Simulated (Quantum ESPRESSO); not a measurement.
**B2W: zone-centre phonons under several settings**

```xyz
3
Lattice="3.0200 0.0000 0.0000 -1.5100 2.6154 0.0000 0.0000 0.0000 3.0500" Properties=species:S:1:pos:R:3 pbc="T T T"
W     0.0000    0.0000    0.0000
B     1.5100    0.8718    1.5250
B     0.0000    1.7436    1.5250
```

All runs used Quantum ESPRESSO 7.5; potentials GBRV 1.5 PBE; k mesh 7 × 7 × 6; relaxed cell; no spin polarisation; cutoff 762 eV; occupations cold, width 0.2 eV.

```tsv
level	volume (Å³/atom)	pressure (GPa)	lowest optical mode without the field (cm⁻¹)	highest optical mode without the field (cm⁻¹)
PBE	8.84	0.2	270	784
PBE+D2	?	0.0	?	?
rPW86PBE+rVV10	8.95	0.3	284	813
```

Q: What stands in the row left open?

A: Volume 8.33 Å³/atom; lowest optical mode without the field 301 cm⁻¹; highest optical mode without the field 791 cm⁻¹.

Caveats: the mesh is thin for the phonons of a metal; pairwise dispersion overbinds metals, which lowers pressure and volume (some runs); the potentials were made for another functional, which shifts forces and pressure (some runs).

For the row left open. Caveat: the k mesh is coarse; the mesh is thin for the phonons of a metal; pairwise dispersion overbinds metals, which lowers pressure and volume.

Time and hardware: 3 timed runs behind this took 10 to 15 min of wall time each, on one thread of Intel Xeon Platinum 8259CL (Skylake/Cascade Lake). Of these: PBE+D2 phonon run, 10 min; PBE phonon run, 12 min. The times give a sense of scale, and aren't a controlled comparison. The hosts were shared with other jobs.
